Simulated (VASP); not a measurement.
# BaZrS3 (Pnma) in VASP: relaxation of cell and atoms with LDA

Aim: the relaxation of cell and atoms of BaZrS3 with LDA.

Everything below comes from runs of VASP 6.6.1. Logs are shortened: lines on timing, memory, paths and dates and some standing lists are left out, and cuts for length are marked.

## Step 1: The cell of the first run

It takes space group Pnma (No. 62, orthorhombic). The conventional cell has a = 7.134 Å, b = 10.042 Å, c = 7.064 Å, α = 90.00°, β = 90.00°, γ = 90.00°. Within 4.4 Å of Ba (site symmetry m) lie 12 S at 3.18 to 4.23 Å and 6 Zr at 4.12 to 4.39 Å. Zr (site symmetry -1) has 6 S at 2.55 to 2.56 Å within 3.4 Å. S (site symmetry m) has 2 Zr at 2.55 Å and 2 Ba at 3.18 to 3.26 Å within 3.4 Å. S (site symmetry 1) has 2 Zr at 2.55 to 2.56 Å and 3 Ba at 3.20 to 3.46 Å and 8 S at 3.59 to 3.63 Å within 3.7 Å.

## Step 2: Relaxation of cell and atoms, LDA

The input, INCAR:

```
ALGO     = Normal         # electronic algorithm
EDIFF    = 1E-7           # SCF threshold, eV
EDIFFG   = -0.01          # ionic threshold
ENCUT    = 500            # plane-wave cutoff, eV
GGA      = CA             # functional
GGA_COMPAT= F            
IBRION   = 2              # ionic algorithm
ISIF     = 3              # what is computed and relaxed
ISMEAR   = -1             # smearing method
KPAR     = 4            
LASPH    = T              # aspherical terms in the spheres
LCHARG   = F              # write CHGCAR
LREAL    = F              # projectors in reciprocal space
LWAVE    = F              # write WAVECAR
NELM     = 120            # most SCF steps
NELMIN   = 4            
NSW      = 80             # ionic steps
PREC     = Accurate       # precision mode
SIGMA    = 0.01           # smearing width, eV
```

The input, KPOINTS:

```
k-points
0
Gamma
  4 3 4
```

The input, POSCAR:

```
BaZrS3
1.0
    7.1344888000      0.0000000000      0.0000000000
    0.0000000000     10.0418238000      0.0000000000
    0.0000000000      0.0000000000      7.0635613000
Ba Zr S
4 4 12
Direct
    0.0430272500      0.2500000000      0.0087500800
    0.4569727500      0.7500000000      0.5087500800
    0.5430272500      0.2500000000      0.4912499200
    0.9569727500      0.7500000000      0.9912499200
    0.0000000000      0.0000000000      0.5000000000
    0.5000000000      0.0000000000      0.0000000000
    0.5000000000      0.5000000000      0.0000000000
    0.0000000000      0.5000000000      0.5000000000
    0.9941581600      0.2500000000      0.5608972600
    0.5058418400      0.7500000000      0.0608972600
    0.4941581600      0.2500000000      0.9391027400
    0.0058418400      0.7500000000      0.4391027400
    0.2132557900      0.9681785700      0.7866180500
    0.2867442100      0.0318214300      0.2866180500
    0.7132557900      0.5318214300      0.7133819500
    0.7867442100      0.4681785700      0.2133819500
    0.7867442100      0.0318214300      0.2133819500
    0.7132557900      0.9681785700      0.7133819500
    0.2867442100      0.4681785700      0.2866180500
    0.2132557900      0.5318214300      0.7866180500
```

Potentials or basis: VASP PAW LDA potentials, release 64 (Ba_sv, Zr_sv, S).

Command:

```bash
$ cat potpaw_LDA.64/Ba_sv/POTCAR potpaw_LDA.64/Zr_sv/POTCAR potpaw_LDA.64/S/POTCAR > POTCAR
$ mpirun -np 4 vasp_std > vasp.out
```

OUTCAR:

```text
EDIFF = 1E-7
   EDIFFG = -0.01
   ENCUT = 500
   GGA = CA
   IBRION = 2
   ISIF = 3
   ISMEAR = -1
   LASPH = T
   LREAL = F
   NELM = 120
   NELMIN = 4
   NSW = 80
   PREC = Accurate

 ion  position               nearest neighbor table
   1  0.043  0.250  0.009-   9 3.18  16 3.20  17 3.20  11 3.26  14 3.42  19 3.42  13 3.46  20 3.46
                             6 4.12   7 4.12   5 4.29   8 4.29
   2  0.457  0.750  0.509-  10 3.18  15 3.20  18 3.20  12 3.26  13 3.42  20 3.42  19 3.46  14 3.46
                             5 4.12   8 4.12   7 4.29   6 4.29
   3  0.543  0.250  0.491-  11 3.18  14 3.20  19 3.20   9 3.26  17 3.42  16 3.42  18 3.46  15 3.46
                             5 4.12   8 4.12   7 4.29   6 4.29
   4  0.957  0.750  0.991-  12 3.18  13 3.20  20 3.20  10 3.26  18 3.42  15 3.42  16 3.46  17 3.46
                             6 4.12   7 4.12   5 4.29   8 4.29
   5  0.000  0.000  0.500-   9 2.55  12 2.55  13 2.55  17 2.55  14 2.56  18 2.56   2 4.12   3 4.12
                             1 4.29   4 4.29
   6  0.500  0.000  0.000-  10 2.55  11 2.55  14 2.55  18 2.55  17 2.56  13 2.56   1 4.12   4 4.12
                             3 4.29   2 4.29
   7  0.500  0.500  0.000-  10 2.55  11 2.55  15 2.55  19 2.55  16 2.56  20 2.56   1 4.12   4 4.12
                             3 4.29   2 4.29
   8  0.000  0.500  0.500-   9 2.55  12 2.55  16 2.55  20 2.55  19 2.56  15 2.56   2 4.12   3 4.12
                             1 4.29   4 4.29
   9  0.994  0.250  0.561-   5 2.55   8 2.55   1 3.18   3 3.26
  10  0.506  0.750  0.061-   6 2.55   7 2.55   2 3.18   4 3.26
  11  0.494  0.250  0.939-   6 2.55   7 2.55   3 3.18   1 3.26
  12  0.006  0.750  0.439-   5 2.55   8 2.55   4 3.18   2 3.26
  13  0.213  0.968  0.787-   5 2.55   6 2.56   4 3.20   2 3.42   1 3.46
  14  0.287  0.032  0.287-   6 2.55   5 2.56   3 3.20   1 3.42   2 3.46
  15  0.713  0.532  0.713-   7 2.55   8 2.56   2 3.20   4 3.42   3 3.46
  16  0.787  0.468  0.213-   8 2.55   7 2.56   1 3.20   3 3.42   4 3.46
  17  0.787  0.032  0.213-   5 2.55   6 2.56   1 3.20   3 3.42   4 3.46
  18  0.713  0.968  0.713-   6 2.55   5 2.56   2 3.20   4 3.42   3 3.46
  19  0.287  0.468  0.287-   7 2.55   8 2.56   3 3.20   1 3.42   2 3.46
  20  0.213  0.532  0.787-   8 2.55   7 2.56   4 3.20   2 3.42   1 3.46

  LATTYP: Found a simple orthorhombic cell.
 ALAT       =     7.0635613000
 B/A-ratio  =     1.0100413229
 C/A-ratio  =     1.4216375244

  Lattice vectors:

 A1 = (   0.0000000000,   0.0000000000,   7.0635613000)
 A2 = (   7.1344888000,   0.0000000000,   0.0000000000)
 A3 = (   0.0000000000,  10.0418238000,   0.0000000000)

Analysis of symmetry for initial positions (statically):
=====================================================================
 Subroutine PRICEL returns:
 Original cell was already a primitive cell.

 Routine SETGRP: Setting up the symmetry group for a
 simple orthorhombic supercell.

 Subroutine GETGRP returns: Found  8 space group operations
 (whereof  2 operations were pure point group operations)
 out of a pool of  8 trial point group operations.

The static configuration has the point symmetry S_2 .
 The point group associated with its full space group is D_2h.
[... 189 lines left out ...]
  ---------------------------------------------------
  free energy    TOTEN  =      -139.93735775 eV

  energy without entropy =     -139.93735775  energy(sigma->0) =     -139.93735775

 E-fermi :   3.8065     XC(G=0):  -9.7741

 val. band max:        3.4803260165   @ k =   0.0000   0.0000   0.0000
 cond. band min:       4.3839041471   @ k =   0.0000   0.0000   0.0000
 fundamental gap:      0.9035781306
 Fermi energy:         3.8064806564

 k-point     1 :       0.0000    0.0000    0.0000
  band No.  band energies     occupation
      1     -45.1221      2.00000
      2     -45.1218      2.00000
      3     -45.1216      2.00000
      4     -45.1214      2.00000
      5     -23.3282      2.00000
      6     -23.3245      2.00000
[... 1699 lines left out ...]
     91       6.5686      0.00000
     92       6.5686      0.00000
 [bands above 92 left out]

------------------------ aborting loop because EDIFF is reached ----------------------------------------

  FORCE on cell =-STRESS in cart. coord.  units (eV):
  Direction    XX          YY          ZZ          XY          YZ          ZX
  --------------------------------------------------------------------------------------
  -------------------------------------------------------------------------------------
  Total      -13.5028015    -13.8139055    -13.7250738      0.0000000      0.0000000     -0.0000000
  in kB      -42.7499185    -43.7348747    -43.4536331      0.0000000      0.0000000     -0.0000000
  external PRESSURE =     -43.3128088 kB  Pullay stress =       0.0000000 kB
[... 143 lines left out ...]
  FREE ENERGIE OF THE ION-ELECTRON SYSTEM (eV)
  ---------------------------------------------------
  free  energy   TOTEN  =      -140.3377923292 eV

  energy  without entropy=     -140.3377923292  energy(sigma->0) =     -140.33779233

[... ionic steps 4 to 22 ...]

--------------------------------------- Ionic step       23  -------------------------------------------

 number of electron     159.9999999 magnetization

------------------------ aborting loop because EDIFF is reached ----------------------------------------
[... 103 lines left out ...]
--------------------------------------- Ionic step       25  -------------------------------------------

 number of electron     160.0000000 magnetization

 Free energy of the ion-electron system (eV)
  ---------------------------------------------------
  ext. energy  EPLUGINS =         0.00000000
  ---------------------------------------------------
  free energy    TOTEN  =      -140.35815653 eV

  energy without entropy =     -140.35815653  energy(sigma->0) =     -140.35815653

 E-fermi :   4.2386     XC(G=0): -10.0260

 val. band max:        3.9809704107   @ k =   0.0000   0.0000   0.0000
 cond. band min:       4.8210052728   @ k =   0.0000   0.0000   0.0000
 fundamental gap:      0.8400348621
 Fermi energy:         4.2386485333

 k-point     1 :       0.0000    0.0000    0.0000
  band No.  band energies     occupation
      1     -44.4410      2.00000
      2     -44.4407      2.00000
      3     -44.4404      2.00000
      4     -44.4401      2.00000
      5     -22.7030      2.00000
      6     -22.6969      2.00000
[... 1699 lines left out ...]
     91       7.1767      0.00000
     92       7.1767      0.00000
 [bands above 92 left out]

------------------------ aborting loop because EDIFF is reached ----------------------------------------

  FORCE on cell =-STRESS in cart. coord.  units (eV):
  Direction    XX          YY          ZZ          XY          YZ          ZX
  --------------------------------------------------------------------------------------
  -------------------------------------------------------------------------------------
  Total       -0.1253745     -0.0776147     -0.0568230      0.0000000      0.0000000     -0.0000000
  in kB       -0.4208415     -0.2605276     -0.1907364      0.0000000      0.0000000     -0.0000000
  external PRESSURE =      -0.2907018 kB  Pullay stress =       0.0000000 kB
[... 35 lines left out ...]
  FREE ENERGIE OF THE ION-ELECTRON SYSTEM (eV)
  ---------------------------------------------------
  free  energy   TOTEN  =      -140.3581565341 eV

  energy  without entropy=     -140.3581565341  energy(sigma->0) =     -140.35815653

 reached required accuracy - stopping structural energy minimisation
```

Run time: 73 min. Hardware: 4 MPI ranks of Intel Xeon Platinum 8488C (Sapphire Rapids), shared host; peak memory 0.89 GiB.

What came out:

```yaml
Free_energy: -140.3582 eV
Relaxed_volume: 23.87 Å³/atom
Relaxed_cell: a = 7.031 Å, b = 9.853 Å, c = 6.890 Å, α = 90.00°, β = 90.00°, γ = 90.00°
Space_group_after_relaxing_to_0.1_Å: Pnma (No. 62)
Energy_gained_by_relaxing: 21.0 meV/atom
Ionic_steps: 25
Pressure_after_relaxing: 0.0 GPa
Largest_force_after_relaxing: 0.009 eV/Å
Band_gap_on_the_k_mesh: 0.84 eV
```

Forces in eV/Å, atoms in the order of the input:
```
Ba   0.000  0.000 -0.008
Ba   0.000  0.000 -0.008
Ba   0.000  0.000  0.008
Ba   0.000  0.000  0.008
Zr   0.000  0.000  0.000
Zr   0.000  0.000  0.000
Zr   0.000  0.000  0.000
Zr   0.000  0.000  0.000
S    0.001  0.000 -0.001
S   -0.001  0.000 -0.001
S    0.001  0.000  0.001
S   -0.001  0.000  0.001
S   -0.006  0.006  0.003
S    0.006 -0.006  0.003
S   -0.006 -0.006 -0.003
S    0.006  0.006 -0.003
S    0.006 -0.006 -0.003
S   -0.006  0.006 -0.003
S    0.006  0.006  0.003
S   -0.006 -0.006  0.003
```

The path:
```tsv
step	energy change (eV)	largest force (eV/Å)	pressure (GPa)	volume (Å³)
1	0.0000	0.0981	-4.33	506.06
2	-0.1516	0.1257	4.06	457.59
3	-0.4004	0.0537	-0.03	478.06
4	-0.4004	0.0552	0.07	477.51
5	-0.4022	0.0512	0.07	477.44
6	-0.4070	0.0439	0.08	477.23
7	-0.4119	0.0432	0.10	476.81
8	-0.4141	0.0396	0.00	477.31
9	-0.4155	0.0472	-0.14	478.02
10	-0.4156	0.0485	-0.16	478.14
11	-0.4167	0.0473	-0.02	477.32
12	-0.4168	0.0466	0.05	476.89
13	-0.4178	0.0373	0.07	476.79
14	-0.4185	0.0302	0.12	476.49
15	-0.4187	0.0267	0.11	476.58
16	-0.4194	0.0169	-0.11	477.77
17	-0.4194	0.0178	-0.07	477.57
18	-0.4199	0.0103	-0.02	477.28
19	-0.4199	0.0111	0.00	477.20
20	-0.4201	0.0112	0.03	477.02
21	-0.4203	0.0117	0.09	476.68
22	-0.4205	0.0114	0.05	476.87
23	-0.4206	0.0109	-0.02	477.27
24	-0.4206	0.0104	-0.02	477.28
25	-0.4208	0.0089	-0.03	477.31
```

Final structure:
```
Ba Zr S
1.0
     7.03106    0.00000    0.00000
     0.00000    9.85262    0.00000
     0.00000    0.00000    6.89014
Ba Zr S
4 4 12
Direct
  0.05311 0.25000 0.01234
  0.44689 0.75000 0.51234
  0.55311 0.25000 0.48766
  0.94689 0.75000 0.98766
  0.00000 0.00000 0.50000
  0.50000 0.00000 0.00000
  0.50000 0.50000 0.00000
  0.00000 0.50000 0.50000
  0.99566 0.25000 0.56484
  0.50434 0.75000 0.06484
  0.49566 0.25000 0.93516
  0.00434 0.75000 0.43516
  0.20945 0.96578 0.79104
  0.29055 0.03422 0.29104
  0.70945 0.53422 0.70896
  0.79055 0.46578 0.20896
  0.79055 0.03422 0.20896
  0.70945 0.96578 0.70896
  0.29055 0.46578 0.29104
  0.20945 0.53422 0.79104
```

Caveat: spin-orbit coupling is left out, which moves the levels of the heavy elements; an odd mesh through Γ misses points on the zone boundary, where band edges can lie.
